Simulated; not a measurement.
## AgF: frozen-core PAW against all-electron methods

```
Ag F
1.0
     0.00000    2.46000    2.46000
     2.46000    0.00000    2.46000
     2.46000    2.46000    0.00000
Ag F
1 1
Cartesian
  0.0000 0.0000 0.0000
  2.4600 2.4600 2.4600
```

Atoms are numbered in the order listed.

The cell is COD entry 1010042, as deposited and not checked against the literature; nothing was relaxed. It is an old determination, and later ones may differ.

Levels of theory: DFT, PBE, PAW with the program's default frozen-core files, scalar-relativistic; DFT, PBE, all-electron LAPW, scalar-relativistic.

For PAW: a Γ-centred 11×11×11 k mesh, Fermi–Dirac smearing of 0.02 eV, cutoff 420 eV, no spin polarisation. LAPW targets a basis error of 1 meV/atom. The runs share mesh, smearing and spin set-up. Plane-wave (PAW) pressures include the program's estimate of the Pulay term.

Stress and pressure are positive in compression.

Levels count from the Fermi level.

```
                      quantity     PAW    LAPW
                pressure (GPa)    4.25    4.21
highest filled level at K (eV)  -0.561  -0.561
  lowest empty level at K (eV)   6.107   6.109
highest filled level at U (eV)  -0.561  -0.561
  lowest empty level at U (eV)   6.107   6.109
highest filled level at W (eV)  -0.440  -0.440
  lowest empty level at W (eV)   6.330   6.332
```

PAW's pressure differs from the LAPW value by +0.04 GPa.

Run times: of two timed runs behind this (inputs of 2 atoms), the shorter took 17 s of wall time and the longer 20 s, on one thread of Intel Xeon Platinum 8259CL (Skylake/Cascade Lake). Launch command: `dft run input.yaml --threads 1 --pin off --max-ram 2048MiB --backend cpu --events-out ev --progress --plain --runs-dir out`. The hosts were shared, and the program was a development build.
